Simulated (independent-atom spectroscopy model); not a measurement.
**Microprobe k-ratios of Ba₂H₆Ru**

Material: Ba₂H₆Ru, density 4.831 g/cm³ (from a DFT-relaxed cell). Simulated microprobe data: single-scattering Monte Carlo (8000 tracks, Dirac elastic cross sections, Joy-Luo stopping), k-ratios against notional pure-element standards, absorption on the way out, no fluorescence or Coster-Kronig feeding. H to Be give no line.

Beam 10 keV at normal incidence, take-off angle 52.5°.

```csv
line,mass share (%),k-ratio,k / mass fraction,escaping fraction,mean depth (nm)
Ba Lα,71.9,0.655,0.91,0.96,130
Ru Lα,26.5,0.258,0.97,0.90,170
```

Run: 0.39 s of CPU time on 1 thread of Intel(R) Xeon(R) Processor @ 2.60GHz (shared host), peak memory 0.87 GiB. The time includes the standards where they had not yet been cached.
